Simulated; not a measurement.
## Phonons of Pa (I4/mmm)

```
CELL_PARAMETERS angstrom
-1.96250 1.96250 1.61900
1.96250 -1.96250 1.61900
1.96250 1.96250 -1.61900
ATOMIC_POSITIONS crystal
Pa 0.00000 0.00000 0.00000
```

The conventional cell has a = 3.925 Å, b = 3.925 Å, c = 3.238 Å, α = 90.00°, β = 90.00°, γ = 90.00°. Around Pa (atom 1) lie 10 Pa at 3.21 to 3.24 Å.

Unless marked otherwise, the numbers come from r²SCAN, all-electron LAPW, scalar-relativistic. k mesh 18×18×18, Fermi-Dirac smearing of 0.050 eV, basis error target 0.5 meV/atom. The lattice is the database's; the atoms were relaxed by PAW. This phase needn't be the one found at ambient conditions.

Atoms are displaced by 0.01 Å in the smallest supercells that hold the wave vectors of a 2×2×2 mesh. Negative values stand for unstable modes.

Problem. What are the phonon energies at the solved wave vectors, in THz?

Solution. 

```csv
q,point,modes (THz)
0.500 0.000 0.000,N,"1.87, 2.19, 3.78"
0.500 0.500 0.000,X,"1.01, 2.03, 3.27"
0.500 0.500 0.500,M,"2.82 (×2), 2.85"
```

Problem. Is the structure dynamically stable at these wave vectors?

Solution. Yes, no mode is unstable there; wave vectors off this mesh aren't tested.

Problem. How well do frozen-core PAW files reproduce these all-electron values?

Solution. With a cutoff of 500 eV and displacements of 0.0025 Å, the r.m.s. difference over the modes is 0.4 cm⁻¹; the largest difference is 93.4 (PAW) against 94.0 cm⁻¹ (LAPW).

Caveats: open f shell, the state may not be the lowest; responses of metals move with mesh and smearing; no spin-orbit coupling on heavy atoms; the frozen-core PAW files of the compared runs were fitted under PBE, their cores solved anew for this functional.

Of two timed runs behind this (r2SCAN phonon), the shorter needed 12 min of wall time and the longer 42 min, on 2 threads of Intel Xeon Platinum 8259CL (Skylake/Cascade Lake). Launch command: `dft run input.yaml --threads 2 --pin off --max-ram 10240MiB --backend cpu --events-out ev --progress --plain --runs-dir out`. The hosts were shared, and the program was a development build.
